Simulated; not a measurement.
The system is YSe.

```
Y Se
1.0
     0.00000    2.85150    2.85150
     2.85150    0.00000    2.85150
     2.85150    2.85150    0.00000
Y Se
1 1
Direct
  0.50000 0.50000 0.50000
  0.00000 0.00000 0.00000
```

* Program: an electronic-structure code
* Task: relaxation of cell and atoms
* Functional: revPBE
* Potentials or basis: built-in PAW
* Cutoff: 420 eV (not typed: the program's choice for these potentials)
* k mesh: 8 × 8 × 8
* Occupations: fermi-dirac, width 0.05 eV
* Spin: no spin polarisation

At the start: volume 23.19 Å³/atom.

Problem. Where does the relaxation end?

Solution. It ends after 4 steps and the volume is 24.51 Å³/atom (+5.7 %); space group Fm-3m (No. 225, to 0.05 Å).

Step by step:
```
step  energy change (eV)  largest force (eV/Å)  volume (Å³)
   1              0.0000                0.0000        46.37
   2             -0.0358                0.0000        49.17
   3             -0.0359                0.0000        49.02
   4             -0.0360                0.0000        49.02
```

Final structure:
```
CELL_PARAMETERS angstrom
0.00000 2.90483 2.90483
2.90483 0.00000 2.90483
2.90483 2.90483 0.00000
ATOMIC_POSITIONS crystal
Y 0.50000 0.50000 0.50000
Se 0.00000 0.00000 0.00000
```

Caveat: the plane-wave basis is chosen anew once the cell has moved, so the energies of steps on either side of that aren't comparable; the PAW data sets come from PBE, with cores solved anew for the run's functional, which leaves a small shift of forces and pressure.

Cost: the revPBE cell relaxation behind this (2 atoms in its input) needed 8.7 s of wall time on 2 threads of AMD EPYC 7571, with a peak memory of 0.4 GiB. Launch command: `dft run input.yaml --threads 2 --pin off --max-ram 5632MiB --backend cpu --events-out ev --progress --plain --runs-dir out`. The host was shared, and the program was a development build.
